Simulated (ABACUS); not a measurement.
# VO2 (P-1) in ABACUS: reference runs

Aim: a first look at VO2 with PBE, on the cell as given and on a disturbed one.

Program: ABACUS 3.10.1. These are calculated values, not measurements. Logs are shortened: lines on timing, memory, paths and dates and some standing lists are left out, and cuts for length are marked.

## Step 1: The structure

The typed cell holds 12 atoms: a = 2.933 Å, b = 7.360 Å, c = 7.415 Å, α = 88.48°, β = 80.02°, γ = 81.12°.

The cell comes from a database or a generator and needn't be the stable form of this composition.

## Step 2: Single point, PBE, collinear spin, ferromagnetic start

Contents of INPUT:

```
INPUT_PARAMETERS
suffix              VO2
calculation         scf
basis_type          pw
pseudo_dir          ./
symmetry            1
dft_functional      pbe
ecutwfc             84
pseudo_rcut         10
nspin               2
nbands              64
ks_solver           dav
smearing_method     fd
smearing_sigma      0.00367493
scf_thr             1e-08
scf_nmax            100
mixing_type         broyden
mixing_beta         0.4
cal_force           1
cal_stress          1
kpar                4
```

Contents of STRU:

```
ATOMIC_SPECIES
V 50.9415 V.upf
O 15.9990 O.upf

LATTICE_CONSTANT
1.8897261246

LATTICE_VECTORS
2.9329758316 0.0000000000 0.0000000000
1.1360450753 7.2714389683 0.0000000000
1.2852847773 -0.0014234636 7.3028941829

ATOMIC_POSITIONS
Direct

V
0.0
4
0.3329010000 0.8188680000 0.4814250000 1 1 1 mag 2
0.8263880000 0.5185210000 0.8194710000 1 1 1 mag 2
0.1736120000 0.4814790000 0.1805290000 1 1 1 mag 2
0.6670990000 0.1811320000 0.5185750000 1 1 1 mag 2

O
0.0
8
0.2148120000 0.6341700000 0.9461700000 1 1 1 mag 0
0.8240000000 0.9461110000 0.3663330000 1 1 1 mag 0
0.7851880000 0.3658300000 0.0538300000 1 1 1 mag 0
0.1760000000 0.0538890000 0.6336670000 1 1 1 mag 0
0.1300160000 0.2962240000 0.3805010000 1 1 1 mag 0
0.5186040000 0.6210170000 0.2937060000 1 1 1 mag 0
0.4813960000 0.3789830000 0.7062940000 1 1 1 mag 0
0.8699840000 0.7037760000 0.6194990000 1 1 1 mag 0
```

Contents of KPT:

```
K_POINTS
0
Gamma
9 4 4 0 0 0
```

Potentials or basis: PseudoDojo NC SR 0.4.1 PBE standard, plane waves.

Started as:

```bash
OMP_NUM_THREADS=1 mpirun -np 4 abacus > log
```

running log:

```text
ABACUS v3.10.1

               Atomic-orbital Based Ab-initio Computation at UStc

 ------------------------------------------------------------------------------------

 READING GENERAL INFORMATION
                           global_out_dir = OUT.VO2/
                           global_in_card = INPUT
                               pseudo_dir = ./
                              orbital_dir =
                                    DSIZE = 4
                                    GSIZE = 1
[... 5 lines left out ...]

 READING ATOM TYPE 1
                               atom label = V
                      L=0, number of zeta = 1
                      L=1, number of zeta = 1
                      L=2, number of zeta = 1
             number of atom for this type = 4
               magnetization of element 1 = 2

 READING ATOM TYPE 2
                               atom label = O
                      L=0, number of zeta = 1
                      L=1, number of zeta = 1
                      L=2, number of zeta = 1
             number of atom for this type = 8
               magnetization of element 2 = 0

                        TOTAL ATOM NUMBER = 12
DIRECT COORDINATES
    atom                   x                   y                   z     mag                  vx                  vy                  vz
taud_V1            0.3329010000        0.8188680000        0.4814250000  2.0000        0.0000000000        0.0000000000        0.0000000000
taud_V2            0.8263880000        0.5185210000        0.8194710000  2.0000        0.0000000000        0.0000000000        0.0000000000
taud_V3            0.1736120000        0.4814790000        0.1805290000  2.0000        0.0000000000        0.0000000000        0.0000000000
taud_V4            0.6670990000        0.1811320000        0.5185750000  2.0000        0.0000000000        0.0000000000        0.0000000000
taud_O1            0.2148120000        0.6341700000        0.9461700000  0.0000        0.0000000000        0.0000000000        0.0000000000
taud_O2            0.8240000000        0.9461110000        0.3663330000  0.0000        0.0000000000        0.0000000000        0.0000000000
taud_O3            0.7851880000        0.3658300000        0.0538300000  0.0000        0.0000000000        0.0000000000        0.0000000000
taud_O4            0.1760000000        0.0538890000        0.6336670000  0.0000        0.0000000000        0.0000000000        0.0000000000
taud_O5            0.1300160000        0.2962240000        0.3805010000  0.0000        0.0000000000        0.0000000000        0.0000000000
taud_O6            0.5186040000        0.6210170000        0.2937060000  0.0000        0.0000000000        0.0000000000        0.0000000000
taud_O7            0.4813960000        0.3789830000        0.7062940000  0.0000        0.0000000000        0.0000000000        0.0000000000
taud_O8            0.8699840000        0.7037760000        0.6194990000  0.0000        0.0000000000        0.0000000000        0.0000000000

                          Volume (Bohr^3) = 1051.04
                             Volume (A^3) = 155.748

 Lattice vectors: (Cartesian coordinate: in unit of a_0)
             +2.93298                  +0                  +0
             +1.13605            +7.27144                  +0
             +1.28528         -0.00142346            +7.30289
 Reciprocal vectors: (Cartesian coordinate: in unit of 2 pi/a_0)
            +0.340951           -0.053268          -0.0600165
                   -0           +0.137524        +2.68059e-05
                   +0                  -0           +0.136932
 The esolver type has been set to : ksdft_pw

                PAO radial cut off (Bohr) = 10

 Read in pseudopotential file is V.upf
                     pseudopotential type = NC
          exchange-correlation functional = PBE
                 nonlocal core correction = 1
                        valence electrons = 13
                                     lmax = 2
                           number of zeta = 4
                     number of projectors = 6
                           L of projector = 0
[... 5 lines left out ...]
                PAO radial cut off (Bohr) = 10

 Read in pseudopotential file is O.upf
                     pseudopotential type = NC
          exchange-correlation functional = PBE
                 nonlocal core correction = 1
                        valence electrons = 6
                                     lmax = 2
                           number of zeta = 2
                     number of projectors = 5
                           L of projector = 0
                           L of projector = 0
                           L of projector = 1
                           L of projector = 1
                           L of projector = 2
     initial pseudo atomic orbital number = 72
 The readin total magnetization is 8

 SETUP THE ELECTRONS NUMBER
             electron number of element V = 13
       total electron number of element V = 52
             electron number of element O = 6
       total electron number of element O = 48
            AUTOSET number of electrons:  = 100
                           occupied bands = 50
                                   NBANDS = 64
                                   NLOCAL = 108

%%%%%%%%%%%%%%%%%%%%%%%%%%%%%%%%%%%%%%%%%%%%%%%%%%%%%%%%%%%%%%%%%%%%%%%%%%%%%%%%%%%%%%%%%%%%%%%%%%%%%%%%%%
 Warning: the number of valence electrons in pseudopotential > 5 for V: [Ar] 3d3 4s2
 Pseudopotentials with additional electrons can yield (more) accurate outcomes, but may be less efficient.
 If you're confident that your chosen pseudopotential is appropriate, you can safely ignore this warning.
%%%%%%%%%%%%%%%%%%%%%%%%%%%%%%%%%%%%%%%%%%%%%%%%%%%%%%%%%%%%%%%%%%%%%%%%%%%%%%%%%%%%%%%%%%%%%%%%%%%%%%%%%%

 SETUP THE PLANE WAVE BASIS
 energy cutoff for charge/potential (unit:Ry) = 336
            fft grid for charge/potential = [ 36, 81, 81 ]
                        fft grid division = [ 1, 1, 1 ]
        big fft grid for charge/potential = [ 36, 81, 81 ]
                                     nbxx = 236196
[... 64 lines left out ...]
                                       C2 = 0
                                       C3 = 0
                                       C4 = 0
                                       C6 = 0
                                       S1 = 0
                                       S3 = 0
                                       S4 = 0
                                       S6 = 0
               POINT GROUP IN SPACE GROUP = S_2

 SETUP K-POINTS
                                    nspin = 2
                   Input type of k points = Monkhorst-Pack(Gamma)
                                   nkstot = 144
                       right hand lattice = 1
(for reciprocal lattice: )
                             BRAVAIS TYPE = 14
                     BRAVAIS LATTICE NAME = 14. Triclinic cell
                                    ibrav = 14
                       right hand lattice = 1
(for k-lattice: )
                             BRAVAIS TYPE = 14
                     BRAVAIS LATTICE NAME = 14. Triclinic cell
                                    ibrav = 14
                       right hand lattice = 1
                        ROTATION MATRICES = 2
                               nkstot_ibz = 74
K-POINTS REDUCTION ACCORDING TO SYMMETRY
     IBZ    DIRECT_X    DIRECT_Y    DIRECT_Z  WEIGHT  ibz2bz
       1  0.00000000  0.00000000  0.00000000  0.0069       0
       2  0.11111111  0.00000000  0.00000000  0.0139       1
       3  0.22222222  0.00000000  0.00000000  0.0139       2
       4  0.33333333  0.00000000  0.00000000  0.0139       3
       5  0.44444444  0.00000000  0.00000000  0.0139       4
       6  0.00000000  0.25000000  0.00000000  0.0139       9
[... 22 lines left out ...]
      29  0.00000000  0.25000000  0.25000000  0.0139      45
      30  0.11111111  0.25000000  0.25000000  0.0139      46
[... 44 further k points ...]

                               nkstot now = 74
[... K-POINTS DIRECT COORDINATES: 74 rows ...]

           k-point number in this process = 19
       minimum distributed K point number = 18
[... stars of the k points ...]
                             nks(nspin=2) = 38
                          nkstot(nspin=2) = 148

[... K-POINTS CARTESIAN COORDINATES: 38 rows ...]

[... K-POINTS DIRECT COORDINATES: 38 rows ...]

 SETUP PLANE WAVES FOR WAVE FUNCTIONS
     energy cutoff for wavefunc (unit:Ry) = 84
              fft grid for wave functions = [ 36, 81, 81 ]
                    number of plane waves = 16299
                         number of sticks = 573

 PARALLEL PW FOR WAVE FUNCTIONS
     PROC   COLUMNS(POT)             PW
        1            573          16299
 --------------- sum -------------------
        1            573          16299

 SETUP NONLOCAL PSEUDOPOTENTIALS IN PLANE WAVE BASIS
 V non-local projectors:
 projector 1 L=0
 projector 2 L=0
 projector 3 L=1
 projector 4 L=1
 projector 5 L=2
 projector 6 L=2
 O non-local projectors:
 projector 1 L=0
 projector 2 L=0
 projector 3 L=1
 projector 4 L=1
 projector 5 L=2
      TOTAL NUMBER OF NONLOCAL PROJECTORS = 176

 Init Non-Local PseudoPotential table :
 Init Non-Local-Pseudopotential done.

                                     npwx = 13700

 Make real space PAO into reciprocal space.
       max mesh points in Pseudopotential = 1001
     dq(describe PAO in reciprocal space) = 0.01
                                    max q = 1104

 number of pseudo atomic orbitals for V is 4
WARNING: norm of atomic wavefunction # 3 of atomic type V is 0.999996, renormalized
WARNING: norm of atomic wavefunction # 4 of atomic type V is 0.999746, renormalized

 number of pseudo atomic orbitals for O is 2

 -------------------------------------------
 SELF-CONSISTENT
 -------------------------------------------
                                 init_chg = atomic

 PW ALGORITHM --------------- ION=   1  ELEC=   1--------------------------------

          total magnetism (Bohr mag/cell) = 4
       absolute magnetism (Bohr mag/cell) = 4.46329
                        nelec for spin up = 52
                      nelec for spin down = 48
[... 273 lines left out ...]
 Density error is 5.22260720272e-09
                          Error Threshold = 3.40796826512e-11
----------------------------------------------------------
     Energy           Rydberg                 eV
----------------------------------------------------------
 E_KohnSham     -855.8154600564      -11643.9666932587
 E_KS(sigma->0) -855.8136392000      -11643.9419192363
 E_Harris       -855.8156408113      -11643.9691525556
 E_band         -94.4416742464       -1284.9448984109
 E_one_elec     -666.5191031930      -9068.4576292749
 E_Hartree      369.0867813699       5021.6832831112
 E_xc           -157.6648730002      -2145.1406472489
 E_Ewald        -400.7146235203      -5452.0021518012
 E_entropy(-TS) -0.0036417128        -0.0495480449
 E_descf        0.0000000000         0.0000000000
 E_exx          0.0000000000         0.0000000000
 E_Fermi        0.5036779875         6.8528905867
----------------------------------------------------------

 charge density convergence is achieved
 final etot is -11643.966693 eV
 EFERMI = 6.8528905867 eV

 STATE ENERGY(eV) AND OCCUPATIONS    NSPIN == 2
SPIN UP :
 1/19 kpoint (Cartesian) = 0.0000 0.0000 0.0000 (13627 pws)
       1       -59.2237     0.00694444
       2       -59.2144     0.00694444
       3       -59.2082     0.00694444
       4       -59.1993     0.00694444
       5       -33.1445     0.00694444
       6       -33.1189     0.00694444
[... 386 lines left out ...]
      63        9.93140    2.52969e-29
      64        10.3551    5.27756e-33

[... levels at 32 further k points ...]

------------------------------------------------------------------------------------------
 TOTAL-FORCE (eV/Angstrom)
------------------------------------------------------------------------------------------
                        V1        -0.1232422209        -0.0717190688        -0.4689136325
                        V2        -0.2167849651         0.4885178130        -0.1471939630
                        V3         0.2167849651        -0.4885178130         0.1471939630
                        V4         0.1232422209         0.0717190688         0.4689136325
                        O1         0.3958577380        -0.5946702626         0.0424410915
                        O2         0.3749420267         0.0428482194         0.5948240646
                        O3        -0.3958577380         0.5946702626        -0.0424410915
                        O4        -0.3749420267        -0.0428482194        -0.5948240646
                        O5         0.1700738133         0.3058116553        -0.3307656631
                        O6         0.1221382982         0.2799910023         0.2678949883
                        O7        -0.1221382982        -0.2799910023        -0.2678949883
                        O8        -0.1700738133        -0.3058116553         0.3307656631
------------------------------------------------------------------------------------------

----------------------------------------------------------------
 TOTAL-STRESS (KBAR)
----------------------------------------------------------------
       -91.6905972131        28.7835005820         7.7563952874
        28.7835005820       -63.6925376729         0.7914872913
         7.7563952874         0.7914872913       -65.6641734683
----------------------------------------------------------------
 TOTAL-PRESSURE: -73.682436 KBAR

 --------------------------------------------
 !FINAL_ETOT_IS -11643.9666932587388146 eV
 --------------------------------------------
```

Run time: 16 min. Hardware: 4 MPI ranks of Intel Xeon 6975P-C (Granite Rapids), shared host; peak memory 3.6 GiB.

What came out:

```
Free energy            : -11643.9667 eV
Pressure               : -7.4 GPa
Largest force          : 0.716 eV/Å
Band gap on the k mesh : none (metal or under the smearing width)
Net moment             : 4.00 μB per cell
Absolute moment        : 5.16 μB per cell
```

Forces in eV/Å, atoms in the order of the input:
```
V   -0.123 -0.072 -0.469
V   -0.217  0.489 -0.147
V    0.217 -0.489  0.147
V    0.123  0.072  0.469
O    0.396 -0.595  0.042
O    0.375  0.043  0.595
O   -0.396  0.595 -0.042
O   -0.375 -0.043 -0.595
O    0.170  0.306 -0.331
O    0.122  0.280  0.268
O   -0.122 -0.280 -0.268
O   -0.170 -0.306  0.331
```

Caveat: there are fewer bands than atomic start orbitals, so a level may be missed at k points of high symmetry; semilocal functionals often make such compounds metallic where correlation or magnetic order opens a gap, which also shifts bond lengths. With open d or f shells a metallic result of PBE can be an artefact of self-interaction; +U or a hybrid may open a gap.

(Part 1 of 2 ends here.)
